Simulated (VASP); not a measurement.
H3ClO: single point with PBE

Crystal: H3ClO.

```xyz
5
Lattice="2.3909 1.3804 3.4832 -2.3909 1.3804 3.4832 0.0000 -2.7608 3.4832" Properties=species:S:1:pos:R:3 pbc="T T T"
H     0.8407    0.4854    4.3258
H    -0.8407    0.4854    4.3258
H     0.0000   -0.9707    4.3258
Cl    0.0000    0.0000    0.1600
O     0.0000    0.0000    4.6687
```

The cell comes from a database or a generator and needn't be the stable form of this composition.

```yaml
Program: VASP 6.6.1
Task: single point
Functional: PBE
Potentials_or_basis: VASP PAW PBE potentials, release 64 (H, Cl, O)
Cutoff: 520 eV
k_mesh: 6 × 6 × 6
Occupations: gaussian, width 0.1 eV
Spin: no spin polarisation
```

```
Pressure               : 0.0 GPa
Largest force          : 0.012 eV/Å
Band gap on the k mesh : 5.50 eV, direct
```

Forces in eV/Å, atoms in the order of the input:
```
H    0.010  0.006 -0.003
H   -0.010  0.006 -0.003
H    0.000 -0.011 -0.003
Cl   0.000  0.000  0.004
O    0.000  0.000  0.007
```

Levels at points of the mesh, in eV from the valence-band top:
| k point | band 6 | band 7 | band 8 | band 9 | band 10 | band 11 |
| --- | --- | --- | --- | --- | --- | --- |
| (0.00, 0.00, 0.00) | -0.36 | -0.36 | 0.00 | 5.50 | 10.21 | 10.21 |
| (0.50, 0.00, 0.00) | -1.09 | -0.36 | -0.01 | 8.02 | 9.29 | 9.96 |
| (0.50, 0.50, 0.00) | -0.53 | -0.37 | -0.22 | 7.67 | 8.77 | 10.01 |
| (0.50, 0.50, 0.50) | -0.74 | -0.60 | -0.60 | 7.66 | 10.11 | 10.43 |

Wall time 18 s on 1 thread of Intel(R) Xeon(R) Platinum 8559C (Emerald Rapids), with other jobs on the host, peak memory 0.21 GiB.
